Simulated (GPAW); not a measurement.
A run of GPAW 26.7.0 is set up as follows.

Contents of run.py:

```python
from ase import Atoms
from ase.calculators.mixing import SumCalculator
from ase.filters import FrechetCellFilter
from ase.io import write
from ase.optimize import BFGS
from dftd3.ase import DFTD3
from gpaw import GPAW, PW, setup_paths

setup_paths.insert(0, '.')

atoms = Atoms(['Cu', 'Cu', 'Al', 'Al', 'Al'],
              cell=[[4.0919516368, 0.0, 0.0],
                    [-2.0459758184, 3.5437340685, 0.0],
                    [0.0, 0.0, 4.9927787]],
              scaled_positions=[[0.6666666667, 0.3333333333, 0.16048787],
                                [0.3333333333, 0.6666666667, 0.83951213],
                                [0.6666666667, 0.3333333333, 0.65007465],
                                [0.3333333333, 0.6666666667, 0.34992535],
                                [0.0, 0.0, 0.0]],
              pbc=True)

calc = GPAW(mode=PW(600),
            xc='PBEsol',
            kpts={'size': (6, 6, 4), 'gamma': True},
            occupations={'name': 'fermi-dirac', 'width': 0.05},
            nbands=32,
            convergence={'density': 1e-05, 'forces': 0.0001},
            maxiter=150,
            txt='gpaw.txt')
atoms.calc = SumCalculator([calc, DFTD3(damping='d3bj', params_tweaks=dict(method='pbesol', atm=True))])
opt = BFGS(FrechetCellFilter(atoms), trajectory='relax.traj', logfile='-')
done = opt.run(fmax=0.02, steps=60)
calc.write('gs.gpw')
write('result.traj', atoms)
print('Converged:', done)
print('Cell:', atoms.cell.cellpar().round(4))
print('Volume:', round(atoms.get_volume(), 4))
print(atoms.get_scaled_positions().round(5))
```

Potentials or basis: PAW data sets generated in the run's folder for this functional, pw.

The run is started by

```sh
$ gpaw-setup -f PBEsol Al Cu
$ OMP_NUM_THREADS=1 python run.py
```

Task: Estimate the relaxed cell.

Result: a = 4.054 Å, b = 4.054 Å, c = 4.970 Å, α = 90.00°, β = 90.00°, γ = 120.00°.

Task: Predict the band gap on the k mesh.

Result: None (metal or under the smearing width).

Stress tensor (GPa, compression positive):
```
-0.13  0.00  0.00
 0.00 -0.13  0.00
 0.00  0.00  0.21
```

Caveat: with this Cu data set, volumes or pressures lay over 1.5 % or 2 GPa off other programs in two to four cells of ten; the real-space grid changes only in steps as the cell moves; pairwise dispersion overbinds metals, which lowers pressure and volume.

Run time: the GPAW run behind this (5 atoms in its input) took 3 min (wall time) on one thread of Arm Neoverse V2. The host was shared with other jobs.
